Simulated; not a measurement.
# ZrSi: the cost of one run

Program: an electronic-structure code. Level of theory: DFT PBEsol, with the methods named in each step. These are calculated values, not measurements.

## 1. Starting point

It takes space group Cmcm (No. 63, orthorhombic). Conventional cell: a = 3.764 Å, b = 9.917 Å, c = 3.748 Å, α = 90.00°, β = 90.00°, γ = 90.00°. Zr (site symmetry m2m) is surrounded by 7 Si at 2.74 to 2.91 Å. Around Si (site symmetry m2m) lie 2 Si at 2.43 Å and 7 Zr at 2.74 to 2.91 Å.

As a file:

```
CELL_PARAMETERS angstrom
1.88200 -4.95850 0.00000
1.88200 4.95850 0.00000
0.00000 0.00000 3.74800
ATOMIC_POSITIONS crystal
Zr 0.35440 0.64560 0.25000
Zr 0.64560 0.35440 0.75000
Si 0.07760 0.92240 0.25000
Si 0.92240 0.07760 0.75000
```

Atoms are numbered in the order of the input: Zr1, Zr2, Si3, Si4.

## 2. Cell and atoms relaxed, PAW

input.yaml

```yaml
crystal:
  lattice:
    - [1.882, -4.9585, 0.0]
    - [1.882, 4.9585, 0.0]
    - [0.0, 0.0, 3.748]
  atoms:
    - { symbol: Zr, position: [0.3544, 0.6456, 0.25] }
    - { symbol: Zr, position: [0.6456, 0.3544, 0.75] }
    - { symbol: Si, position: [0.0776, 0.9224, 0.25] }
    - { symbol: Si, position: [0.9224, 0.0776, 0.75] }
kpoints:
  mp_grid: { grid: [10, 10, 10] }
scf:
  occupations: { method: fermi_dirac, width: 0.05 }
hamiltonian:
  xc: pbesol
  pseudopotentials: { kind: paw }
output:
  forces: true
  stress: true
relax:
  f_tol: 0.005
  max_steps: 50
  cell: {}
```

Started as:

```
$ dft run input.yaml --threads 1 --pin off --max-ram 3072MiB --backend cpu --events-out ev --progress --plain --runs-dir out
```

**Question.** How long does this run take on 1 thread of Intel Xeon Platinum 8488C (Sapphire Rapids), shared host, and how much memory does it need?

About 50 s, with a peak of 0.57 GiB.
